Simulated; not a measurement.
Relaxation of MnGa

Method: DFT PBEsol, scalar-relativistic, plane waves, PAW. Settings: 420 eV cutoff, 16×16×12 k-mesh, Gaussian smearing of 0.10 eV, collinear spin.

What was changed: uniaxial strain along a, with b, c and atoms relaxed: -2.0 %.

Input:

```yaml
crystal:
  lattice:
    - [2.6185223533, 0.0, 0.0]
    - [0.0, 2.6853213929, 0.0]
    - [0.0, 0.0, 3.5933807997]
  atoms:
    - { symbol: Mn, position: [0.5, 0.5, 0.5], spin: 2.66 }
    - { symbol: Ga, position: [0.0, 0.0, 0.0] }
basis:
  ecutwfc: 420
kpoints:
  mp_grid: { grid: [16, 16, 12] }
hamiltonian:
  xc: pbesol
scf:
  occupations: { method: gaussian, width: 0.1 }
output:
  forces: true
  stress: true
  eigenvalues: true
  populations: true
magnetization:
  spin_polarized: true
relax:
  adjacent_minimum: "off"
  f_tol: 0.008
  max_steps: 40
  cell: { stress_tol: 0.05, fix: [a, angles] }
```

F is the free energy. Steps run on the plane waves of an earlier cell, but the last one, and at times one on the way, on a freshly chosen basis, so a repeated geometry can differ a little in energy. The held parts of the cell keep their stress, so P needn't end at zero.

Steps:

```tsv
step	F − F(1) (eV)	largest force component (eV/Å)	V (Å³/atom)	P (GPa)
1	0.0000	0.000	12.634	1.90
2	-0.0007	0.000	12.636	1.93
3	-0.0008	0.000	12.672	1.55
4	-0.0008	0.000	12.657	1.73
5	-0.0008	0.000	12.659	1.70
6	-0.0009	0.000	12.659	1.70
```

Relaxed structure:

```cif
data_structure
_symmetry_space_group_name_H-M 'P 1'
_symmetry_Int_Tables_number 1
_cell_length_a 2.6185
_cell_length_b 2.6708
_cell_length_c 3.6202
_cell_angle_alpha 90.000
_cell_angle_beta 90.000
_cell_angle_gamma 90.000
_cell_volume 25.32
loop_
_atom_site_label
_atom_site_type_symbol
_atom_site_fract_x
_atom_site_fract_y
_atom_site_fract_z
_atom_site_occupancy
Mn1 Mn 0.50000 0.50000 0.50000 1
Ga1 Ga 0.00000 0.00000 0.00000 1
```

It takes space group Pmmm (No. 47, orthorhombic). The conventional cell has a = 2.619 Å, b = 2.671 Å, c = 3.620 Å, α = 90.00°, β = 90.00°, γ = 90.00°. Mn (site symmetry mmm) has 8 Ga at 2.60 Å and 4 Mn at 2.62 to 2.67 Å as nearest neighbours. Ga (site symmetry mmm) has 8 Mn at 2.60 Å and 4 Ga at 2.62 to 2.67 Å as nearest neighbours.

The run converged. The run took of the order of 110 core-seconds.